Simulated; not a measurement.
A crystal relaxed with r2SCAN in a plane-wave code has space group C2/c (No. 15) and a = 10.002 Å, b = 6.329 Å, c = 8.517 Å, β = 107.2°.

| atom | site | x | y | z |
| --- | --- | --- | --- | --- |
| Xx | 8f | 0.6294 | 0.2016 | 0.6081 |
| C | 4e | 0.5000 | 0.5887 | 0.7500 |
| S | 4e | 0.5000 | 0.8609 | 0.7500 |
| S | 8f | 0.8680 | 0.9513 | 0.6127 |

With r2SCAN the valence top lies at k = (1/4, -0.271, 0.021) and the conduction bottom at k = (0.385, 0.385, 0.427), 1.46 eV higher; the smallest vertical gap, at Y₂, is 1.88 eV. With HSE06 the valence top lies at k = (1/4, -0.271, 0.021) and the conduction bottom at k = (0.385, 0.385, 0.427), 2.20 eV higher; the smallest vertical gap, at Y₂, is 2.65 eV. Meshes: r2SCAN 6×6×4, HSE06 4×4×2.

Problem. Which element is Xx?
A. Na
B. Rb
C. H
D. Li

Solution. A. Xx is Na: a 12-atom cell of Na₂CS₃ (C2/c) from a materials database. Na has 6 S at 2.85–3.06 Å and 3 C at 3.17–3.62 Å; C has 3 S at 1.72 Å and 6 Na at 3.17–3.62 Å; S has 1 C at 1.72 Å and 4 Na at 2.95–2.97 Å; S has 1 C at 1.72 Å and 4 Na at 2.85–3.06 Å.

Calculated for a static, non-magnetic cell.

Where an edge lies off the special points, it is a point of the mesh or the k point where a search put PBE's edge or least direct gap, reused for the other functionals, whose own edges may lie a little apart.

Coordinates of k points refer to the reciprocal vectors of the primitive cell of the runs.

The meshes of the hybrids are coarse, so their gaps aren't converged to the digits shown.

Time and hardware: 6 timed runs behind this (inputs of 12 atoms) needed 15 s to 3.1 min of wall time each (median 37 s), on 8 threads of Arm Neoverse N1. Among them: PBE band structure, 15 s; r2SCAN single point, 21 s; PBE relaxation, 24 s; r2SCAN relaxation, 51 s; HSE06 single point, 3.1 min. The times give a sense of scale, and aren't a controlled comparison. The hosts were shared, and the program was a development build.
